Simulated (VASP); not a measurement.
The system is SmAl3Pd2.

```
Sm Pd Al
1.0
     5.41310    0.00000    0.00000
    -2.70655    4.68788    0.00000
     0.00000    0.00000    4.19971
Sm Pd Al
1 2 3
Direct
  0.00000 0.00000 0.00000
  0.66667 0.33333 0.00000
  0.33333 0.66667 0.00000
  0.00000 0.50000 0.50000
  0.50000 0.50000 0.50000
  0.50000 0.00000 0.50000
```

```yaml
Program: VASP 6.6.1
Task: relaxation of cell and atoms
Functional: PBE
Potentials_or_basis: VASP PAW PBE potentials, release 64 (Sm, Pd, Al)
Cutoff: 600 eV
k_mesh: 5 × 5 × 5
Occupations: fermi-dirac, width 0.05 eV
Spin: collinear spin, ferromagnetic start
Starting_moments: "[5.0, 0.0, 0.0, 0.0, 0.0, 0.0] μB"
```

At the start: pressure 4.0 GPa; volume 17.76 Å³/atom.

Task: How do energy, volume and symmetry change on relaxing?

Result: Over 11 steps the energy falls by 12.5 meV/atom and the volume is 18.49 Å³/atom (+4.1 %); space group P6/mmm (No. 191, to 0.05 Å); moment 5.84 μB per cell.

Step by step:
```csv
step,energy change (eV),largest force (eV/Å),pressure (GPa),volume (Å³)
1,0.0000,0.0000,4.01,106.57
2,-0.0504,0.0000,-2.50,113.58
3,-0.0660,0.0000,-0.63,111.41
4,-0.0713,0.0000,-0.10,110.79
5,-0.0713,0.0000,-0.02,110.70
6,-0.0738,0.0000,0.04,110.73
7,-0.0749,0.0000,0.12,110.75
8,-0.0749,0.0000,0.15,110.75
9,-0.0750,0.0000,0.14,110.75
10,-0.0750,0.0000,-0.13,111.07
11,-0.0750,0.0000,0.00,110.92
```

Final structure:
```cif
data_structure
_symmetry_space_group_name_H-M 'P 1'
_symmetry_Int_Tables_number 1
_cell_length_a 5.5188
_cell_length_b 5.5188
_cell_length_c 4.2051
_cell_angle_alpha 90.000
_cell_angle_beta 90.000
_cell_angle_gamma 120.000
_cell_volume 110.92
loop_
_atom_site_label
_atom_site_type_symbol
_atom_site_fract_x
_atom_site_fract_y
_atom_site_fract_z
_atom_site_occupancy
Sm1 Sm 0.00000 0.00000 0.00000 1
Pd1 Pd 0.66667 0.33333 0.00000 1
Pd2 Pd 0.33333 0.66667 0.00000 1
Al1 Al 0.00000 0.50000 0.50000 1
Al2 Al 0.50000 0.50000 0.50000 1
Al3 Al 0.50000 0.00000 0.50000 1
```

Caveat: the magnetic or orbital state may not be the lowest; without U or exact exchange the f levels are misplaced, which can close gaps and shift moments and volumes.

Cost: the PBE cell relaxation behind this (6 atoms in its input) needed 52 min (wall time) on one MPI rank of Intel Xeon Platinum 8488C (Sapphire Rapids). Command: `mpirun -np 1 vasp_std > vasp.out`. The host was shared with other jobs, which can slow a run.
